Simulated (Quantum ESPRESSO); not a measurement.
Runs of Quantum ESPRESSO 7.5 on CsH. Symmetry: Fm-3m, No. 225, cubic system. The conventional cell has a = 6.376 Å, b = 6.376 Å, c = 6.376 Å, α = 90.00°, β = 90.00°, γ = 90.00°. Cs (site symmetry m-3m) is surrounded by 6 H at 3.19 Å. H (site symmetry m-3m) has 6 Cs at 3.19 Å as nearest neighbours. 

```tsv
task	level	potentials or basis	cell	k mesh	cutoff (eV)	form of the LDA correlation	gap on the mesh (eV)	pressure (GPa)
dielectric tensor	LDA	GBRV 1.5 LDA	as given	6 × 6 × 6, shifted	612	PZ81	-	-1.3
phonons	LDA	GBRV 1.5 LDA	relaxed	4 × 4 × 4, shifted	612	PZ81	-	-1.3
band structure	PBEsol	GBRV 1.5 PBEsol	as given	7 × 7 × 7	612	-	2.41	-0.6
dielectric tensor	PBEsol	GBRV 1.5 PBEsol	as given	6 × 6 × 6, shifted	612	-	-	-0.6
phonons	LDA	JTH 2.0 LDA	relaxed	4 × 4 × 4, shifted	707	PW92	-	-1.4
phonons	LDA	PseudoDojo 0.4.1 SR LDA standard	relaxed	4 × 4 × 4, shifted	1007	PW92	-	0.0
band structure	LDA	GBRV 1.5 LDA	as given	7 × 7 × 7	612	PZ81	(a)	-1.3
```

Alike in all rows: no spin polarisation; smearing fermi-dirac 0.05 eV.

Task: Fill in the values left out.

Result: (a) 2.24.

Caveats: spin-orbit coupling is left out, which moves the levels of the heavy elements (some runs); the mesh misses the band edges, which the band path finds closer together (some runs); some levels on the path didn't converge (some runs).

A k mesh can miss the band edges, and the runs leave out spin-orbit coupling on Cs.

Not every run made on this cell is shown here.

Timing: 7 timed runs behind this took 28 s to 3.3 min of wall time each (median 79 s), on 1 to 2 threads or MPI ranks of various AMD EPYC, Arm Neoverse and Intel Xeon processors. Of these: LDA band structure (2 atoms), 28 s on 2 MPI ranks; PBEsol band structure (2 atoms), 35 s on 2 MPI ranks; LDA phonon run (3 runs), 97 s to 3.3 min each on one thread. The times give a sense of scale, and aren't a controlled comparison. The hosts were shared, so the times are rough.
